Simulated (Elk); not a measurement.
Core levels of Rb

```
CELL_PARAMETERS angstrom
2.53818 -4.44472 0.00000
2.53818 4.44472 0.00000
0.00000 0.00000 8.44800
ATOMIC_POSITIONS crystal
Rb 0.83971 0.16029 0.25000
Rb 0.16029 0.83971 0.75000
```

Atom numbers follow the list: Rb1, Rb2.

Structure from Materials Project entry mp-975204 (possibly hypothetical), not relaxed further.

Level of theory: Elk 11.2.3 with local patches, DFT, PBE, all-electron APW+lo, Dirac cores, scalar-relativistic bands.

The runs use a Γ-centred 8×8×4 k mesh, Fermi–Dirac smearing of 0.0544 eV, R·Kmax = 8 on the mean sphere radius, lmax = 10, no spin polarisation; local orbitals for empty d or f shells were added to the species files; no run of a second program bears this one out, and levels, gaps and moments can depend on Elk's basis and start.

Levels are Kohn–Sham eigenvalues in eV below the Fermi level. Cores are solved by the Dirac equation on point nuclei, without Breit or QED terms; the bands are scalar-relativistic. These are initial-state values: measured binding energies are usually larger (except deep s levels of the heaviest atoms), while splittings and shifts carry over better.

Rb1 (sphere radius 2.60 bohr, 35.37 e inside): 1s 15025.1, 2s 2004.2, 2p1/2 1817.45, 2p3/2 1756.66, 3s 294.86, 3p1/2 227.96, 3p3/2 218.83, 3d3/2 101.83, 3d5/2 100.28

Question: What are the spin–orbit splittings of the core shells of Rb1?

Answer: 2p 60.8 eV, 3p 9.1 eV, 3d 1.5 eV.

The Elk run behind this (2 atoms in its input) took 2.9 min (wall time) on one thread of Intel Xeon Platinum 8488C (Sapphire Rapids). The command was `OMP_NUM_THREADS=1 elk`. The host was shared with other jobs.
